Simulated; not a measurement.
The calculation used an electronic-structure code, DFT PBE, scalar-relativistic, plane waves, PAW. Settings: cutoff 420 eV, Γ-centred meshes spaced at most about 0.3 Å⁻¹, and about 0.25 Å⁻¹ or finer for metals (2π included), Gaussian smearing. No spin polarisation.

Temperature and zero-point effects are left out.

Question: Order these relaxed structures of GaMo₃ by energy, lowest first, with the energy over the lowest of them.
A.

Space group P6_3/mmc (No. 194). a = 5.589 Å, b = 5.589 Å, c = 4.608 Å, α = 90.00°, β = 90.00°, γ = 120.00°
```json
{"atom": "Ga", "site": "2c", "symmetry": "-6m2", "x": "0.3333", "y": "0.6667", "z": "0.2500"}
{"atom": "Mo", "site": "6h", "symmetry": "mm2", "x": "0.8408", "y": "0.6816", "z": "0.2500"}
```

B.

Space group P3m1 (No. 156). a = 2.799 Å, b = 2.799 Å, c = 9.729 Å, α = 90.00°, β = 90.00°, γ = 120.00°
```json
{"atom": "Ga", "site": "1a", "symmetry": "3m.", "x": "0.0000", "y": "0.0000", "z": "0.4526"}
{"atom": "Mo", "site": "1c", "symmetry": "3m.", "x": "0.6667", "y": "0.3333", "z": "0.2201"}
{"atom": "Mo", "site": "1a", "symmetry": "3m.", "x": "0.0000", "y": "0.0000", "z": "0.7218"}
{"atom": "Mo", "site": "1a", "symmetry": "3m.", "x": "0.0000", "y": "0.0000", "z": "0.9792"}
```

C.

Space group Pm-3n (No. 223). a = 4.965 Å, b = 4.965 Å, c = 4.965 Å, α = 90.00°, β = 90.00°, γ = 90.00°
| atom | site | symmetry | x | y | z |
| --- | --- | --- | --- | --- | --- |
| Ga | 2a | m-3. | 0.0000 | 0.0000 | 0.0000 |
| Mo | 6c | -4m.2 | 0.2500 | 0.0000 | 0.5000 |

Answer: C (0 meV/atom), A (171 meV/atom), B (678 meV/atom). Forms: C A15 type, Pm-3n; A Ni3Sn (D0_19) type, P6_3/mmc; B P3m1. Counting all near atoms (those within 1.25 times the shortest distance at each site; a plus sign parts nearer from farther groups; a slash parts the counts of unlike sites): C has Ga 12, Mo 2+12; A has Ga 12, Mo 12; B has Ga 10, Mo 8/1+9/12. Origin: A and B, invented; C, reached from a measured cell (COD), among other starts. Shaken at random and relaxed again, C came back.

Cells without such a test can be saddle points. Some candidate types were left out of the draw beforehand, so a known form may be missing.
